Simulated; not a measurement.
SnS, DFT, PBEsol, all-electron PAW with datasets made for the crystal, scalar-relativistic, run on 1 thread of Intel(R) Xeon(R) Platinum 8175M CPU @ 2.50GHz (Skylake/Cascade Lake) on a shared host.

The cell is COD entry 1537798, as deposited and not checked against the literature; nothing was relaxed. The listed cell was then made from it by scaling, straining or moving an atom.

Command: `dft run input.yaml --threads 1 --pin off --max-ram 3072MiB --backend cpu --events-out ev --progress --plain --runs-dir out`

```yaml
crystal:
  lattice:
    - [-0.087, 2.8565, 2.8565]
    - [2.8565, -0.087, 2.8565]
    - [2.8565, 2.8565, -0.087]
  atoms:
    - { symbol: Sn, position: [0.5, 0.5, 0.5] }
    - { symbol: S, position: [0.0, 0.0, 0.0] }
kpoints:
  mp_grid: { grid: [9, 9, 9] }
scf:
  occupations: { method: fermi_dirac, width: 0.03 }
hamiltonian:
  xc: pbesol
  pseudopotentials: { kind: all_electron, datasets: crystal }
output:
  forces: true
  stress: true
  eigenvalues: true
  efg: { contact_densities: true }
```

Problem. How large is the problem that the program sets up?

Solution. 85 irreducible k-points, 483 plane waves at Γ, 14 bands.

Problem. Estimate the wall time and the peak memory.

Solution. 13 s of wall time for 8 SCF iterations, with a peak of 0.5 GiB. Times on shared machines scatter by tens of per cent.

Problem. And the same cell and mesh by PAW with the default files, asked for forces, stress, eigenvalues, efg, on the same hardware?

Solution. 5.6 s, peak memory 0.46 GiB.
